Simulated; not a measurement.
CrI2

The computed numbers are results of PBE, scalar-relativistic (collinear spin) in a plane-wave PAW code at 420 eV, Γ-centred 8×8×2 mesh, 0.05 eV Gaussian smearing; PAW files: the program's generated set soft_2.

```cif
data_structure
_symmetry_space_group_name_H-M 'Cmc2_1'
_symmetry_Int_Tables_number 36
_cell_length_a 4.1733
_cell_length_b 7.0091
_cell_length_c 14.8304
_cell_angle_alpha 90.000
_cell_angle_beta 90.000
_cell_angle_gamma 90.000
_cell_volume 433.80
loop_
_atom_site_label
_atom_site_type_symbol
_atom_site_symmetry_multiplicity
_atom_site_Wyckoff_symbol
_atom_site_fract_x
_atom_site_fract_y
_atom_site_fract_z
_atom_site_occupancy
Cr1 Cr 4 a 0.50000 0.83605 0.12040 1
I1 I 4 a 0.50000 0.16107 0.22913 1
I2 I 4 a 0.50000 0.48890 0.51147 1
```

The chain of runs began from a cell as deposited in COD, expanded in volume. The relaxation kept the space group but changed the cell's proportions, one axis by 10 % at equal volume, so the results may not describe the measured structure. The database's entry of this formula in the relaxed cell's space group, Cmc2_1, has axes of 3.915 × 7.560 × 13.553 Å and 33.43 Å³/atom (1973), the relaxed one 4.173 × 7.009 × 14.830 Å and 36.15.

Magnetic state: ferromagnetic, site spin moments Cr 3.67 μB.

The cell above was scaled in volume, and shape and atoms were relaxed at each volume within its symmetry. Energies are counted from the cell above.

| V (Å³/atom) | ΔE (meV/atom) | P (GPa) | largest moment (μB) |
| --- | --- | --- | --- |
| 34.16 | 1.2 | 0.29 | 3.67 |
| 34.70 | 0.5 | 0.17 | 3.67 |
| 35.43 | 0.1 | 0.11 | 3.67 |
| 36.15 | 0.0 | 0.00 | 3.67 |
| 36.87 | 0.2 | -0.11 | 3.67 |
| 37.60 | 0.3 | -0.07 | 3.66 |
| 38.68 | ? | ? | ? |
| 39.77 | 1.2 | -0.14 | 3.66 |

Problem. Fill in the withheld row.

Solution. ΔE (meV/atom): 0.8, P (GPa): -0.14, largest moment (μB): 3.66.

Problem. Can a bulk modulus be trusted from these points?

Solution. No. The energies are smooth (scatter 0.04 meV/atom), but the pressures don't fall steadily as the cell grows, and the fit's B0′ of 19.9 is out of the usual range: the curve is too flat or too lopsided over this range, as for soft or weakly bound crystals, and a third-order form can't fix it.

Scalar-relativistic only: spin–orbit splittings of the heavy atoms' levels are missing. The run wasn't fully tested for a lower electronic state. Site moments are of spin, integrated over atomic spheres. The structure is built of weakly bound layers, and this functional has no dispersion term, so their spacing and all that hangs on it (volume, the soft elastic constants, low modes, dielectric constants) are poorly given. The run is a metal.

Timing: 8 of the runs behind this (inputs of 6 atoms) took 57 s to 3.1 min of wall time each (median 2.3 min), on 4 threads of Arm Neoverse V2 or Intel Xeon 6975P-C (Granite Rapids). Launch command: `dft run input.yaml --threads 4 --pin off --max-ram 7168MiB --backend cpu --events-out ev --progress --plain --runs-dir out`. The hosts were shared, so the times are rough. The program was a development build.
